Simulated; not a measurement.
**TiRu: stress in a strained cell**

TiRu is deformed so: equal xy, yz and zx engineering shear strains of +3 %. What stress and forces result, by LAPW, PAW and all-electron datasets made for the crystal?

Program: an electronic-structure code. Level of theory: DFT PBEsol, scalar-relativistic. These are calculated values, not measurements.

## Step 1: The structure to begin with

The structure is cubic, space group Pm-3m (No. 221). Conventional cell: a = 3.070 Å, b = 3.070 Å, c = 3.070 Å, α = 90.00°, β = 90.00°, γ = 90.00°. Ti (site symmetry m-3m) is surrounded by 8 Ru at 2.66 Å. Ru (site symmetry m-3m) has 8 Ti at 2.66 Å as nearest neighbours.

Structure file:

```cif
data_structure
_symmetry_space_group_name_H-M 'P 1'
_symmetry_Int_Tables_number 1
_cell_length_a 3.0696
_cell_length_b 3.0696
_cell_length_c 3.0696
_cell_angle_alpha 90.000
_cell_angle_beta 90.000
_cell_angle_gamma 90.000
_cell_volume 28.92
loop_
_atom_site_label
_atom_site_type_symbol
_atom_site_fract_x
_atom_site_fract_y
_atom_site_fract_z
_atom_site_occupancy
Ti1 Ti 0.00000 0.00000 0.00000 1
Ru1 Ru 0.50000 0.50000 0.50000 1
```

Atoms are numbered in the order of the input: Ti1, Ru2.

## Step 2: The deformed structure

Space group Pm-3m before, R-3m after.

## Step 3: Full-potential LAPW

Contents of input.yaml:

```yaml
crystal:
  lattice:
    - [3.06957001, 0.0460435502, 0.0460435502]
    - [0.0460435502, 3.06957001, 0.0460435502]
    - [0.0460435502, 0.0460435502, 3.06957001]
  atoms:
    - { symbol: Ti, position: [0.0, 0.0, 0.0] }
    - { symbol: Ru, position: [0.5, 0.5, 0.5] }
kpoints:
  mp_grid: { grid: [11, 11, 11] }
scf:
  occupations: { method: fermi_dirac, width: 0.05 }
hamiltonian:
  xc: pbesol
  pseudopotentials: { kind: all_electron, lapw: { basis_error: 0.00025 } }
output:
  forces: true
  stress: true
  eigenvalues: true
```

The log of the run (excerpt; [...] marks lines left out):

```text
LAPW: plane waves up to 9.112 Å⁻¹, error target 2.5e-4 eV per atom; small_component_spin mean_spin; Ti in spheres of 1.296 Å, 18 of its electrons in bands, Dirac shells []; Ru in spheres of 1.336 Å, 32 of its electrons in bands, Dirac shells []
[...]
Pseudopotentials: kind: all_electron
Pseudopotential: Ti, LAPW, valence charge 18, Koelling and Harmon's equation, gaussian nucleus
Pseudopotential: Ru, LAPW, valence charge 32, Koelling and Harmon's equation, gaussian nucleus
Functional definition: PBEsol
[...]
Crystal: 2 atoms, lattice volume = 28.903 Å³
Basis set: ecut = 316.3662755563104 eV, 377 PW (Γ), exchange–correlation at level 2
Bands: 30, of which v1, the nominal top of the filled ones, is band 25 counted from 1 (24 counted from 0)
Symmetry: 12 space group operations
Space group: R-3m (ITA 166), of the structure as read, at distance tolerance 3.1e-5 Å
k-points: 146 of 1331
[...]
SCF iter   1: F=—  HF=-146443.388574 eV  |F-HF|=—  |Δ(HF+E_count)|=         —  Δρ=6.93e-2  dr2=1.64e0  ethr=3.27e-3  ⟨swp⟩=2.0  Hψ=26146  notcnv=0
[...]
the basis was enlarged: its passes take 992.6 KiB over the memory plan, 1 of 1 planned eigensolver slots
[...]
SCF iter  11: F=-146442.070687 eV  HF=-146442.070687 eV  |F-HF|=4.88e-8  |Δ(HF+E_count)|=   3.06e-8  Δρ=1.02e-5  dr2=4.45e-8  ethr=3.88e-10  ⟨swp⟩=2.0  Hψ=13159  notcnv=0
[...]
SCF converged after 11 iterations
Free energy (F): -146442.070687 eV
[...]
E sigma→0 (E₀):  -146442.067778 eV
Entropy (-TS):   -0.005817 eV (-2.909 meV/atom)
Fermi energy:    20.412334 eV
[...]
--- Forces (eV/Å), atoms counted from 1 ---
  atom   1  Ti     0.00000000     0.00000000     0.00000000
  atom   2  Ru     0.00000000     0.00000000     0.00000000
[...]
--- Stress (GPa, compression-positive) ---
       -4.791164      -2.344552      -2.344552
       -2.344552      -4.791164      -2.344552
       -2.344552      -2.344552      -4.791164
  P = ⅓ Tr σ = -4.7912 GPa (-47.912 kbar)
--- Band table (eV; the first three rows and the last of 146) ---
[...]
```

Run time: 60 s. Hardware: 1 thread, shared host.

Read from it: pressure -4.79 GPa; no gap.

## Step 4: PAW with frozen cores

Changes to input.yaml since step 3:

```diff
@@ -14,3 +14,3 @@
   xc: pbesol
-  pseudopotentials: { kind: all_electron, lapw: { basis_error: 0.00025 } }
+  pseudopotentials: { kind: paw }
 output:
@@ -19 +19,2 @@
   eigenvalues: true
+  efg: { contact_densities: true }
```

The log of the run (excerpt; [...] marks lines left out):

```text
Ru: output.efg is read without spin–orbit coupling, which moves field gradients at and beside such atoms by some per cent and up to a factor of two; PAW files take it under magnetization.noncollinear and magnetization.spin_orbit
[...]
Pseudopotentials: kind: paw
Pseudopotential: Ti, paw, valence charge 12, recommended cutoff 420 eV (normal)
Pseudopotential: Ru, paw, valence charge 16, recommended cutoff 420 eV (normal)
[... 1 set-up line as earlier in the session ...]
[...]
Crystal: 2 atoms, lattice volume = 28.903 Å³
Basis set: ecut = 420 eV, 553 PW (Γ), exchange–correlation on 48×48×48 points (8 copies of the dense FFT grid, shifted against one another)
Bands: 18, of which v1, the nominal top of the filled ones, is band 14 counted from 1 (13 counted from 0)
[... 2 set-up lines as earlier in the session ...]
k-points: 146 of 1331
[...]
  atom   1  Ti     0.00000000     0.00000000     0.00000000
  atom   2  Ru     0.00000000     0.00000000     0.00000000
[...]
--- Stress (GPa, compression-positive) ---
       -4.758936      -2.345254      -2.345254
       -2.345254      -4.758936      -2.345254
       -2.345254      -2.345254      -4.758936
  P = ⅓ Tr σ = -4.7589 GPa (-47.589 kbar)
--- PAW observables at the nuclei: V_zz in 10²¹ V/m², potentials from the cell's mean, atoms counted from 1 ---
  atom   1  Ti V_zz =    +0.308760   η = 0.0000   by run symmetry: allowed
            electrostatic potential = -2537.569003 V   contact ρ = 56646.403061 e/Å³
  atom   2  Ru V_zz =    -2.017910   η = 0.0000   by run symmetry: allowed
            electrostatic potential = -6800.339868 V   contact ρ = 718382.082142 e/Å³
--- Band table (eV; the first three rows and the last of 146) ---
  k-point 0: bands = ["-53.4797", "-37.7607", "-23.4697", "-23.4697", "-23.4165", "-14.0000", "-14.0000", "-13.9939", "11.8858", "14.1677", "14.1677", "17.4393", "17.4393", "17.9621", "20.6647", "20.6647", "22.0450", "22.5461"]
[...]
```

It took 6 s on 1 thread, shared host.

Result: pressure -4.76 GPa; no gap; Vzz Ti1 0.31 (η = 0.00), Ru2 -2.02 (η = 0.00) (10²¹ V/m²).

## Step 5: Datasets made for this crystal

Changes to input.yaml since step 4:

```diff
@@ -14,3 +14,3 @@
   xc: pbesol
-  pseudopotentials: { kind: paw }
+  pseudopotentials: { kind: all_electron, datasets: crystal }
 output:
```

The log of the run (excerpt; [...] marks lines left out):

```text
[...]
band count auto-derived: 13 (N_el = 12.0; filled up to band 6; 10 by the electrons, moments and atoms)
Ru: output.efg is read without spin–orbit coupling, which moves field gradients at and beside such atoms by some per cent and up to a factor of two; PAW files take it under magnetization.noncollinear and magnetization.spin_orbit
[...]
[... 1 set-up line as earlier in the session ...]
Pseudopotential: Ti, paw, valence charge 12, recommended cutoff 320 eV (normal), Koelling and Harmon's equation, gaussian nucleus
Pseudopotential: Ru, paw, valence charge 16, recommended cutoff 320 eV (normal), Koelling and Harmon's equation, gaussian nucleus
[... 1 set-up line as earlier in the session ...]
[...]
Crystal: 2 atoms, lattice volume = 28.903 Å³
Basis set: ecut = 320 eV, 377 PW (Γ), exchange–correlation on 36×36×36 points (8 copies of the dense FFT grid, shifted against one another)
[...]
  atom   1  Ti     0.00000000     0.00000000    -0.00000000
  atom   2  Ru    -0.00000000     0.00000000    -0.00000000
[...]
--- Stress (GPa, compression-positive) ---
       -4.790391      -2.344972      -2.344972
       -2.344972      -4.790391      -2.344972
       -2.344972      -2.344972      -4.790391
  P = ⅓ Tr σ = -4.7904 GPa (-47.904 kbar)
  It holds what live shells' own plane waves past their cutoff add
--- PAW observables at the nuclei: V_zz in 10²¹ V/m², potentials from the cell's mean, atoms counted from 1 ---
  atom   1  Ti V_zz =    +0.330754   η = 0.0000   by run symmetry: allowed
            electrostatic potential = -2536.067148 V   contact ρ = 56693.350399 e/Å³
  atom   2  Ru V_zz =    -2.031334   η = -0.0000   by run symmetry: allowed
            electrostatic potential = -6798.654679 V   contact ρ = 718410.581323 e/Å³
--- Band table (eV; the first three rows and the last of 146) ---
  k-point 0: bands = ["13.1881", "15.4706", "15.4706", "18.7436", "18.7436", "19.2662", "21.9703", "21.9703", "23.3492", "23.8503", "23.8503"]
[...]
```

Wall time 15 s (1 thread, shared host).

Result: pressure -4.79 GPa; no gap; Vzz Ti1 0.33 (η = 0.00), Ru2 -2.03 (η = 0.00) (10²¹ V/m²).

## Step 6: Side by side

Stress (GPa, compression positive):

```
          method     xx     yy     zz     yz     xz     xy
            LAPW  -4.79  -4.79  -4.79  -2.34  -2.34  -2.34
             PAW  -4.76  -4.76  -4.76  -2.35  -2.35  -2.35
crystal datasets  -4.79  -4.79  -4.79  -2.34  -2.34  -2.34
```

```
          method  pressure (GPa)  Vzz Ti1 (10²¹ V/m²)  Vzz Ru2 (10²¹ V/m²)  SCF cycles, all passes  time
            LAPW           -4.79                    –                    –                      11  60 s
             PAW           -4.76                 0.31                -2.02                       6   6 s
crystal datasets           -4.79                 0.33                -2.03                      10  15 s
```

## Step 7: What came out

| quantity | value |
| --- | --- |
| pressure | LAPW -4.79, PAW -4.76, crystal datasets -4.79 GPa |
| largest shear or deviatoric stress (LAPW) | 2.34 GPa |

**Reading.** The largest part of the stress beyond the pressure is 2.34 GPa in size; the atoms are carried along and not relaxed. No run of the undeformed cell stands beside it, so the pressure holds what the given cell had before the change. PAW: stress within 0.03 GPa of LAPW. Crystal datasets: stress within 0.01 GPa of LAPW.
